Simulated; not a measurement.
# CuCl (P6_3mc): further runs

Aim: see how the results for CuCl move with the level of theory and the settings. Levels: PBEsol, PBEsol+U. Tasks: density of states.

Program: an electronic-structure code. These are calculated values, not measurements. Logs are shortened: lines on timing, memory, paths and dates and some standing lists are left out, and cuts for length are marked.

## (1) The crystal as given

It takes space group P6_3mc (No. 186, hexagonal). The conventional cell has a = 3.910 Å, b = 3.910 Å, c = 6.420 Å, α = 90.00°, β = 90.00°, γ = 120.00°. Around Cu (site symmetry 3m) lie 4 Cl at 2.38 to 2.47 Å. Cl (site symmetry 3m) has 4 Cu at 2.38 to 2.47 Å as nearest neighbours.

## (2) Density of states, PBEsol

File input.yaml:

```yaml
crystal:
  lattice:
    - [3.91, 0.0, 0.0]
    - [-1.955, 3.3861593288, 0.0]
    - [0.0, 0.0, 6.42]
  atoms:
    - { symbol: Cu, position: [0.6666666667, 0.3333333333, 0.5] }
    - { symbol: Cu, position: [0.3333333333, 0.6666666667, 0.0] }
    - { symbol: Cl, position: [0.6666666667, 0.3333333333, 0.885] }
    - { symbol: Cl, position: [0.3333333333, 0.6666666667, 0.385] }
kpoints:
  mp_grid: { grid: [8, 8, 4] }
scf:
  occupations: { method: fermi_dirac, width: 0.05 }
hamiltonian:
  xc: pbesol
  pseudopotentials: { kind: all_electron, lapw: { basis_error: 0.002 } }
output:
  forces: true
  stress: true
  eigenvalues: true
  dos: { projected: false, de: 0.1, e_range: [-10, 6] }
```

Potentials or basis: all-electron LAPW, scalar-relativistic.

Command:

```sh
$ dft run input.yaml --threads 2 --pin off --max-ram 8192MiB --backend cpu --events-out ev --progress --plain --runs-dir out
```

Output:

```text
Warning: RAYON_NUM_THREADS=2 ignored (pool sized by the plan → 2); use --threads N
LAPW: plane waves up to 8.203 Å⁻¹, error target 2.0e-3 eV per atom; small_component_spin mean_spin; Cl in spheres of 1.064 Å, 15 of its electrons in bands, Dirac shells []; Cu in spheres of 1.312 Å, 19 of its electrons in bands, Dirac shells [] (how accurate: hamiltonian.pseudopotentials.lapw.basis_error, Limitations)
Engine: dft, x86_64-unknown-linux-gnu
Pseudopotentials: kind: all_electron
Pseudopotential: Cu, LAPW, valence charge 19, lapw/all_electron/scalar/gaussian/Cu, Koelling and Harmon's equation, gaussian nucleus
Pseudopotential: Cl, LAPW, valence charge 15, lapw/all_electron/scalar/gaussian/Cl, Koelling and Harmon's equation, gaussian nucleus
Functional definition: PBEsol
  exchange = pbesol_x
  correlation = pbesol_c
Crystal: 4 atoms, lattice volume = 85.000 Å³
Basis set: ecut = 256.3570857206454 eV, 785 PW (Γ), exchange–correlation at level 2
Bands: 41, of which v1, the nominal top of the filled ones, is band 34 counted from 1 (33 counted from 0)
Symmetry: 12 space group operations
Space group: P63mc (ITA 186), of the structure as read, at distance tolerance 4.4e-5 Å
k-points: 30 of 256 (time reversal used)
Non-local potential: Cu, projectors of the file, none
Non-local potential: Cl, projectors of the file, none
Initial density: superposition of atomic densities (chi_scale 0.1, normalization cell, long waves kept (reshape's long-wave potential 0.00 eV rms))
Initial wavefunctions: plane waves of lowest kinetic energy (no species holds an atomic orbital)
Functional: x = pbesol(κ = 0.804, μ = 0.12345679012345678), c = pbesol(β = 0.046)
iter 1 solved again at ethr=8.74e-4 eV; its pass at ethr=1.00e-1 eV (dr2=5.94e-1 eV) is discarded
SCF iter   1: F=—  HF=-115076.159849 eV  |F-HF|=—  |Δ(HF+E_count)|=         —  Δρ=2.18e-2  dr2=5.97e-1  ethr=8.74e-4  ⟨swp⟩=2.0  Hψ=8344  notcnv=0
preconditioner: auto → Resta (q_TF=auto, 2.629 Å⁻¹)  ε∞=7.8  [insulator: Δε(μ)=0.240 eV  Ē_g=9.243 eV  σ=0.050 eV  W_gap=0.79  n_scr=22 (ndim 8)  ℏωp=24.2 eV  f_vac=0.202  D(μ)=0.21/eV (n_scr^D=0)  ε∞_Penn≈7.8]
SCF iter   2: F=—  HF=-115076.352632 eV  |F-HF|=—  |Δ(HF+E_count)|=   1.93e-1  Δρ=9.86e-3  dr2=1.09e-1  ethr=8.74e-4  ⟨swp⟩=3.0  Hψ=4230  notcnv=0
SCF iter   3: F=—  HF=-115075.757992 eV  |F-HF|=—  |Δ(HF+E_count)|=   5.95e-1  Δρ=8.53e-3  dr2=8.67e-2  ethr=1.60e-4  ⟨swp⟩=3.0  Hψ=4050  notcnv=0
SCF iter   4: F=—  HF=-115075.731504 eV  |F-HF|=—  |Δ(HF+E_count)|=         —  Δρ=3.60e-3  dr2=1.73e-2  ethr=1.28e-4  ⟨swp⟩=2.0  Hψ=3609  notcnv=0
the basis was enlarged: its passes take 195.6 KiB over the memory plan, 2 of 2 planned eigensolver slots
iter 5 solved again at ethr=1.91e-6 eV; its pass at ethr=2.54e-5 eV (dr2=1.30e-3 eV) is discarded
SCF iter   5: F=—  HF=-115075.732216 eV  |F-HF|=—  |Δ(HF+E_count)|=   7.12e-4  Δρ=1.09e-3  dr2=1.30e-3  ethr=1.91e-6  ⟨swp⟩=2.0  Hψ=6256  notcnv=0
SCF iter   6: F=—  HF=-115075.731136 eV  |F-HF|=—  |Δ(HF+E_count)|=   1.08e-3  Δρ=4.33e-4  dr2=2.51e-4  ethr=1.91e-6  ⟨swp⟩=2.3  Hψ=3555  notcnv=0
SCF iter   7: F=—  HF=-115075.731237 eV  |F-HF|=—  |Δ(HF+E_count)|=   1.01e-4  Δρ=1.18e-4  dr2=2.53e-5  ethr=3.68e-7  ⟨swp⟩=3.0  Hψ=3732  notcnv=0
SCF iter   8: F=—  HF=-115075.731274 eV  |F-HF|=—  |Δ(HF+E_count)|=   3.73e-5  Δρ=2.98e-5  dr2=1.01e-6  ethr=3.72e-8  ⟨swp⟩=3.0  Hψ=3937  notcnv=0
SCF iter   9: F=—  HF=-115075.731274 eV  |F-HF|=—  |Δ(HF+E_count)|=   1.10e-7  Δρ=9.58e-6  dr2=1.37e-7  ethr=1.48e-9  ⟨swp⟩=3.0  Hψ=3765  notcnv=0
SCF iter  10: F=-115075.731274 eV  HF=-115075.731274 eV  |F-HF|=7.58e-9  |Δ(HF+E_count)|=   2.59e-8  Δρ=3.06e-6  dr2=1.03e-8  ethr=2.02e-10  ⟨swp⟩=3.0  Hψ=3671  notcnv=0
SCF 1 converged in 10 iterations: F = -115075.731274 eV  dr2 = 1.03e-8
SCF converged after 10 iterations
Free energy (F): -115075.731274 eV
Harris-Foulkes:  -115075.731274 eV  (|F-HF|=7.58e-9)
Internal energy: -115075.730972 eV  (E = F + TS)
E sigma→0 (E₀):  -115075.731123 eV
Entropy (-TS):   -0.000302 eV (-0.075 meV/atom)
Fermi energy:    6.887040 eV
--- Per-component energies (eV) ---
  E_band       = -4179.403238
  E_kinetic    = 116727.504140
  E_xc         = -5103.226064
  E_electrostatic = -226700.009048  (all electrons and nuclei)
  E_smearing   = -0.000302  (= −TS)
  E_closure    = 0.000000  (closes the sum)
  E_atoms      = -115061.885598  (free atoms, spherical and without spin; not in F)
  Σ components = -115075.731274   (vs F -115075.731274, Δ=0.00e0)
  Basis errors (estimates in eV, not in F): energy 8.6e-4 per atom: plane waves 7.9e-4 (4.9e-4 summed), levels above the bands 9.5e-60, relativity 7.4e-8, radial functions 6.7e-5, core shells 3.2e-10; eigenvalues (radial functions only) 2.1e-6; not estimated: angular momenta, meshes, grids; target (lapw.basis_error) 2.0e-3; muffin-tin radii Cl 1.064 Å, Cu 1.312 Å
--- Forces (eV/Å), atoms counted from 1 ---
  atom   1  Cu    -0.00000000     0.00000000     0.02461768
  atom   2  Cu    -0.00000000    -0.00000000     0.02461768
  atom   3  Cl     0.00000000     0.00000000    -0.02461192
  atom   4  Cl     0.00000000    -0.00000000    -0.02461192
  max |Σ_I F_I| component: 1.15e-5 eV/Å
--- Stress (GPa, compression-positive) ---
       -5.829608       0.000000       0.000000
        0.000000      -5.829608      -0.000000
        0.000000      -0.000000      -5.991686
  P = ⅓ Tr σ = -5.8836 GPa (-58.836 kbar)
--- Band table (eV; the first three rows and the last of 30) ---
  k-point 0: bands = ["-240.4123", "-240.4123", "-179.6354", "-179.6354", "-179.6354", "-179.6354", "-179.6276", "-179.6276", "-103.9528", "-103.9528", "-61.5361", "-61.5361", "-61.5360", "-61.5360", "-61.5333", "-61.5330", "-10.0004", "-9.6281", "0.4810", "1.9080", "1.9080", "1.9636", "1.9636", "2.1533", "5.2470", "5.2470", "5.4245", "5.4245", "5.4917", "6.2468", "6.2468", "6.4472", "6.6730", "6.6730", "7.0122", "9.1096", "13.0486", "13.2011", "13.2011", "13.3910", "14.1294"]
  k-point 1: bands = ["-240.4123", "-240.4123", "-179.6354", "-179.6354", "-179.6354", "-179.6354", "-179.6276", "-179.6276", "-103.9528", "-103.9528", "-61.5361", "-61.5361", "-61.5360", "-61.5360", "-61.5333", "-61.5330", "-9.9487", "-9.6857", "0.6749", "1.8305", "1.9146", "1.9146", "1.9539", "1.9539", "5.2791", "5.2791", "5.4063", "5.4063", "5.6168", "6.2018", "6.3010", "6.3010", "6.6041", "6.6041", "7.6545", "9.0531", "12.6243", "12.8353", "13.2446", "13.2446", "13.8749"]
  k-point 2: bands = ["-240.4123", "-240.4123", "-179.6354", "-179.6354", "-179.6354", "-179.6354", "-179.6276", "-179.6276", "-103.9528", "-103.9528", "-61.5360", "-61.5360", "-61.5360", "-61.5360", "-61.5331", "-61.5331", "-9.8201", "-9.8201", "1.1945", "1.1945", "1.9327", "1.9327", "1.9327", "1.9327", "5.3493", "5.3493", "5.3493", "5.3493", "5.9006", "5.9006", "6.4454", "6.4454", "6.4454", "6.4454", "8.6102", "8.6102", "12.2700", "12.2700", "13.4661", "13.4661", "13.4661"]
  k-point 29: bands = ["-240.4123", "-240.4123", "-179.6354", "-179.6354", "-179.6354", "-179.6354", "-179.6276", "-179.6276", "-103.9528", "-103.9528", "-61.5363", "-61.5363", "-61.5362", "-61.5362", "-61.5331", "-61.5331", "-9.5265", "-9.5265", "0.6087", "0.6087", "1.3710", "1.3710", "2.1017", "2.1017", "5.1907", "5.1907", "5.4169", "5.4169", "5.5442", "5.5442", "5.6692", "5.6692", "5.9299", "5.9299", "10.6575", "10.6575", "12.1314", "12.1314", "12.6589", "12.6589", "15.4033"]
```

Run time: 12 s. Hardware: 2 threads of Intel Xeon 6975P-C (Granite Rapids), shared host; peak memory 0.42 GiB.

What came out:

```yaml
Free_energy: -115075.7313 eV
Pressure: -5.9 GPa
Largest_force: 0.025 eV/Å
Band_gap_on_the_k_mesh: 0.34 eV, direct
```

Forces in eV/Å, atoms in the order of the input:
```
Cu   0.000  0.000  0.025
Cu   0.000  0.000  0.025
Cl   0.000  0.000 -0.025
Cl   0.000  0.000 -0.025
```

Levels at points of the mesh, in eV from the valence-band top:
```
             k point  band 31  band 32  band 33  band 34  band 35  band 36  band 37  band 38
  (0.00, 0.00, 0.00)    -0.43    -0.23     0.00     0.00     0.34     2.44     6.38     6.53
 (0.00, 0.00, -0.50)    -0.23    -0.23    -0.23    -0.23     1.94     1.94     5.60     5.60
 (0.00, -0.50, 0.00)    -1.00    -1.00    -0.58    -0.57     3.11     3.79     4.64     5.44
(0.00, -0.50, -0.50)    -0.80    -0.80    -0.77    -0.77     3.16     3.16     5.05     5.05
```

States per cell in windows of 0.5 eV (zero at the valence-band top; states under -8 eV left out):
| from (eV) | total |
| --- | --- |
| -8.0 | 0.00 |
| -7.5 | 0.00 |
| -7.0 | 0.00 |
| -6.5 | 1.00 |
| -6.0 | 2.63 |
| -5.5 | 2.13 |
| -5.0 | 6.23 |
| -4.5 | 0.02 |
| -4.0 | 0.00 |
| -3.5 | 0.00 |
| -3.0 | 0.00 |
| -2.5 | 0.00 |
| -2.0 | 0.37 |
| -1.5 | 10.47 |
| -1.0 | 6.92 |
| -0.5 | 2.24 |
| 0.0 | 0.00 |
| 0.5 | 0.02 |
| 1.0 | 0.08 |
| 1.5 | 0.15 |
| 2.0 | 0.27 |
| 2.5 | 0.57 |
| 3.0 | 1.04 |
| 3.5 | 1.17 |
| 4.0 | 0.68 |
| 4.5 | 0.80 |
| 5.0 | 2.13 |
| 5.5 | 0.97 |

Caveat: the density of states is complete only up to the lowest level of the last band computed. PBEsol gaps usually lie below the measured ones, often by a third to a half.

## (3) Density of states, PBEsol+U

Edit input.yaml of step 2 so:

```diff
@@ -17,2 +17,6 @@
   pseudopotentials: { kind: all_electron, lapw: { basis_error: 0.002 } }
+  hubbard:
+    sites: [{ species: Cu, l: d, u_eff: 2 }]
+    double_counting: fll
+    projectors: ortho-atomic
 output:
@@ -22 +26,2 @@
   dos: { projected: false, de: 0.1, e_range: [-10, 6] }
+  hubbard: {}
```

Potentials or basis: all-electron LAPW, scalar-relativistic.

Command:

```sh
$ dft run input.yaml --threads 2 --pin off --max-ram 8192MiB --backend cpu --events-out ev --progress --plain --runs-dir out
```

Wall time 14 s (2 threads of Intel Xeon 6975P-C (Granite Rapids), shared host); peak memory 0.46 GiB.

Results (log left out):

```
Free energy            : -115075.5824 eV
Pressure               : -5.3 GPa
Largest force          : 0.053 eV/Å
Band gap on the k mesh : 0.93 eV, direct
```

Forces in eV/Å, atoms in the order of the input:
```
Cu   0.000  0.000  0.053
Cu   0.000  0.000  0.053
Cl   0.000  0.000 -0.053
Cl   0.000  0.000 -0.053
```

Stress tensor (GPa, compression positive):
```
-5.15  0.00  0.00
 0.00 -5.15  0.00
 0.00  0.00 -5.56
```

Levels at points of the mesh, in eV from the valence-band top:
| k point | band 32 | band 33 | band 34 | band 35 | band 36 | band 37 |
| --- | --- | --- | --- | --- | --- | --- |
| (0.00, 0.00, 0.00) | -0.22 | 0.00 | 0.00 | 0.93 | 3.04 | 6.98 |
| (0.00, 0.00, -0.50) | -0.25 | -0.25 | -0.25 | 2.54 | 2.54 | 6.19 |
| (0.00, -0.50, 0.00) | -1.18 | -0.67 | -0.64 | 3.71 | 4.39 | 5.23 |
| (0.00, -0.50, -0.50) | -0.91 | -0.90 | -0.90 | 3.76 | 3.76 | 5.65 |

States per cell in windows of 1 eV (zero at the valence-band top; states under -8 eV left out):
```tsv
from (eV)	total
-8.0	0.00
-7.0	0.00
-6.0	3.64
-5.0	8.36
-4.0	0.00
-3.0	0.00
-2.0	13.24
-1.0	6.75
0.0	0.00
1.0	0.08
2.0	0.36
3.0	1.47
4.0	1.99
5.0	2.58
```

Caveat: U is the effective U less J, on atomic orbitals that reach past the spheres; the density of states is complete only up to the lowest level of the last band computed.

## (4) Density of states, PBEsol+U

Edit input.yaml of step 3 so:

```diff
@@ -18,3 +18,3 @@
   hubbard:
-    sites: [{ species: Cu, l: d, u_eff: 2 }]
+    sites: [{ species: Cu, l: d, u_eff: 4 }]
     double_counting: fll
```

Command:

```sh
$ dft run input.yaml --threads 2 --pin off --max-ram 8192MiB --backend cpu --events-out ev --progress --plain --runs-dir out
```

It took 13 s on 2 threads of Intel Xeon 6975P-C (Granite Rapids), shared host; peak memory 0.47 GiB.

Results (log left out):

* Free energy: -115075.4583 eV
* Pressure: -4.7 GPa
* Largest force: 0.074 eV/Å
* Band gap on the k mesh: 1.48 eV, direct

Forces on the atoms (eV/Å):
```
Cu   0.000  0.000  0.074
Cu   0.000  0.000  0.074
Cl   0.000  0.000 -0.074
Cl   0.000  0.000 -0.074
```

Stress tensor (GPa, compression positive):
```
-4.53  0.00  0.00
 0.00 -4.53  0.00
 0.00  0.00 -5.13
```

Levels at points of the mesh, in eV from the valence-band top:
```csv
k point,band 30,band 31,band 32,band 33,band 34,band 35,band 36,band 37,band 38,band 39
"(0.00, 0.00, 0.00)",-0.53,-0.53,-0.22,0.00,0.00,1.48,3.58,7.52,7.68,7.68
"(0.00, 0.00, -0.50)",-1.09,-0.27,-0.27,-0.27,-0.27,3.09,3.09,6.74,6.74,7.94
"(0.00, -0.50, 0.00)",-1.75,-1.51,-1.39,-0.77,-0.71,4.26,4.93,5.77,6.59,8.29
"(0.00, -0.50, -0.50)",-1.81,-1.04,-1.04,-1.03,-1.03,4.30,4.30,6.19,6.19,8.25
```

States per cell in windows of 1 eV (zero at the valence-band top; states under -8 eV left out):
```
from (eV)  total
     -8.0   0.00
     -7.0   0.00
     -6.0   1.31
     -5.0   8.63
     -4.0   2.07
     -3.0   3.52
     -2.0  11.56
     -1.0   4.93
      0.0   0.00
      1.0   0.01
      2.0   0.21
      3.0   0.73
      4.0   2.12
      5.0   1.37
```

Caveat: U is the effective U less J, on atomic orbitals that reach past the spheres; the density of states is complete only up to the lowest level of the last band computed.

## (5) Summary

```csv
level,U,gap on the mesh (eV),pressure (GPa),largest force (eV/Å)
PBEsol,-,0.34,-5.9,0.02
PBEsol+U,Cu d U = 2 eV,0.93,-5.3,0.05
PBEsol+U,Cu d U = 4 eV,1.48,-4.7,0.07
```

Alike in all rows: task density of states; potentials or basis all-electron LAPW, scalar-relativistic; no spin polarisation; cell as given; k mesh 8 × 8 × 4; cutoff (eV) 256; smearing fermi-dirac 0.05 eV; basis error allowed 0.002 eV/atom.

On the cell as given the gap runs from 0.34 eV (PBEsol) to 1.48 eV (PBEsol+U). The pressure there spans -5.9 GPa (PBEsol) to -4.7 GPa (PBEsol+U); a positive pressure means that this level wants a larger cell, a negative one a smaller.

Caveats: the density of states is complete only up to the lowest level of the last band computed; U is the effective U less J, on atomic orbitals that reach past the spheres (some runs).

Compare energies only between runs with the same functional and basis.
